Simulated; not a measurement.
This SnSe structure is the end of a relaxation. The cell was found from a structure generator's guess, not taken from experiment.

Theory: DFT PBE, scalar-relativistic, plane waves, PAW. Cutoff 420 eV, Γ-centred mesh, Gaussian smearing, no spin polarisation.

```
CELL_PARAMETERS angstrom
0.00000 3.38881 3.38881
3.38881 0.00000 3.38881
3.38881 3.38881 0.00000
ATOMIC_POSITIONS crystal
Sn 0.00000 0.00000 0.00000
Se 0.75000 0.75000 0.75000
```

Formation energies are uncorrected and refer to the elements' standard structures at the same level. The references include grey tin.

**Question.** Find its symmetry and describe it.

**Answer.** F-43m (No. 216), the zinc blende type. Conventional cell: a = 6.778 Å. Around Sn lie 4 Se at 2.93 Å; Se is surrounded by 4 Sn at 2.93 Å.

**Question.** What is its formation energy per atom?

**Answer.** −0.202 eV/atom.

**Question.** Is it a metal?

**Answer.** No, the gap on the 10×10×10 mesh is 0.11 eV.

**Question.** From what recipe could a structure generator have reached it?

**Answer.** One such recipe: species swapped into a database cell of CdTe (F-43m, No. 216). Other recipes can lead to the same cell.

The last run used a 10×10×10 mesh for its 2-atom cell and Gaussian smearing of 0.01 eV. Kohn–Sham gaps at this level usually fall short of measured ones. The reference form of Se is held partly by dispersion forces, which this level lacks. Small gaps are read on the mesh alone, and bands can cross between its points. A structure relaxed within its symmetry needn't be a true minimum. Another cell of SnSe relaxed alike, in Pnma (a cell as deposited in COD), lies 236 meV/atom lower, so this cell isn't the stable form at this level.

Wall times, where recorded: PBE single point (2 atoms), 1.2 s; PBE cell relaxation (3 runs, 2 to 8 atoms), 9.4 s to 4.4 min each. They ran on one thread of Intel Xeon 6975P-C (Granite Rapids). Launch command: `dft run input.yaml --threads 1 --pin off --max-ram 2560MiB --backend cpu --events-out ev --progress --plain --runs-dir out`. Each time covers all that its run computed. The hosts were shared with other jobs. The program was a development build.
